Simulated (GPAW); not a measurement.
Crystal: MoSe2.

```
Mo Se
1.0
     3.28800    0.00000    0.00000
    -1.64400    2.84749    0.00000
     0.00000    0.00000   12.90000
Mo Se
2 4
Cartesian
  1.6440 0.9492 9.6750
  0.0000 1.8983 3.2250
  1.6440 0.9492 4.8375
  0.0000 1.8983 11.2875
  0.0000 1.8983 8.0625
  1.6440 0.9492 1.6125
```

```yaml
Program: GPAW 26.7.0
Task: relaxation of cell and atoms
Functional: PBEint
Potentials_or_basis: PAW data sets generated in the run's folder for this functional
Cutoff: 600 eV
Basis: pw
k_mesh: 6 × 6 × 2
Occupations: fermi-dirac, width 0.05 eV
Spin: no spin polarisation
```

At the start: pressure 4.2 GPa; volume 20.13 Å³/atom.

Q: How do energy, volume and symmetry change on relaxing?

A: Over 15 steps the energy falls by 17.4 meV/atom and the volume is 21.36 Å³/atom (+6.1 %); space group P6_3/mmc (No. 194, to 0.05 Å).

Step by step:
```csv
step,energy change (eV),largest force (eV/Å),pressure (GPa),volume (Å³)
1,0.0000,0.8493,4.19,120.78
2,-0.0480,0.5350,2.56,121.23
3,-0.0830,0.0092,-0.14,122.01
4,-0.0836,0.0201,-0.26,122.03
5,-0.0855,0.0790,-0.40,121.99
6,-0.0875,0.1083,-0.30,121.84
7,-0.0892,0.0893,0.09,121.62
8,-0.0900,0.0467,0.42,121.53
9,-0.0904,0.0152,0.59,121.55
10,-0.0911,0.0215,0.74,121.70
11,-0.0927,0.0706,0.89,122.16
12,-0.0956,0.1148,0.93,123.22
13,-0.0998,0.1171,0.72,125.00
14,-0.1035,0.0599,0.31,126.97
15,-0.1046,0.0086,0.04,128.18
```

Final structure:
```cif
data_structure
_symmetry_space_group_name_H-M 'P 1'
_symmetry_Int_Tables_number 1
_cell_length_a 3.2776
_cell_length_b 3.2776
_cell_length_c 13.7777
_cell_angle_alpha 90.000
_cell_angle_beta 90.000
_cell_angle_gamma 120.000
_cell_volume 128.18
loop_
_atom_site_label
_atom_site_type_symbol
_atom_site_fract_x
_atom_site_fract_y
_atom_site_fract_z
_atom_site_occupancy
Mo1 Mo 0.66667 0.33333 0.75000 1
Mo2 Mo 0.33333 0.66667 0.25000 1
Se1 Se 0.66667 0.33333 0.37086 1
Se2 Se 0.33333 0.66667 0.87086 1
Se3 Se 0.33333 0.66667 0.62914 1
Se4 Se 0.66667 0.33333 0.12914 1
```

Caveat: the k mesh is coarse; the real-space grid changes only in steps as the cell moves.

Timing: the PBEint cell relaxation behind this (6 atoms in its input) took 10 min of wall time on one thread of Intel Xeon Platinum 8488C (Sapphire Rapids). The host was shared with other jobs.
